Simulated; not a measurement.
YbS:

```xyz
2
Lattice="0.0000 2.8385 2.8385 2.8385 0.0000 2.8385 2.8385 2.8385 0.0000" Properties=species:S:1:pos:R:3 pbc="T T T"
Yb    2.8385    2.8385    2.8385
S     0.0000    0.0000    0.0000
```

- Program: an electronic-structure code
- Task: relaxation of cell and atoms
- Functional: LDA
- Potentials or basis: built-in PAW
- Cutoff: 420 eV (not typed: the program's choice for these potentials)
- k mesh: 8 × 8 × 8
- Occupations: fermi-dirac, width 0.05 eV
- Spin: collinear spin, ferromagnetic start
- Starting moments: [1.0, 0.0] μB

At the start: volume 22.87 Å³/atom.

Problem. How do energy, volume and symmetry change on relaxing?

Solution. It ends after 4 steps and the volume is 19.64 Å³/atom (-14.1 %); space group Fm-3m (No. 225, to 0.05 Å); moment 0.00 μB per cell.

The path:
```tsv
step	energy change (eV)	largest force (eV/Å)	volume (Å³)
1	0.0000	0.0000	45.74
2	-0.2017	0.0000	39.37
3	-0.2018	0.0000	39.27
4	-0.2007	0.0000	39.27
```

Final structure:
```
Yb S
1.0
     0.00000    2.69783    2.69783
     2.69783    0.00000    2.69783
     2.69783    2.69783    0.00000
Yb S
1 1
Direct
  0.50000 0.50000 0.50000
  0.00000 0.00000 0.00000
```

Caveat: the plane-wave basis is chosen anew once the cell has moved, so the energies of steps on either side of that aren't comparable; the volume moved by -14 % from the deposited cell, more than functionals usually miss; without U or exact exchange the f levels are misplaced, which can shift volumes; the PAW data sets come from PBE, with cores solved anew for the run's functional, which leaves a small shift of forces and pressure; the starting moments weren't kept.

The LDA cell relaxation behind this (2 atoms in its input) took 9.4 s on 2 threads of Arm Neoverse V1, with a peak memory of 0.36 GiB. Launch command: `dft run input.yaml --threads 2 --pin off --max-ram 5632MiB --backend cpu --events-out ev --progress --plain --runs-dir out`. The host was shared with other jobs. The program was a development build.
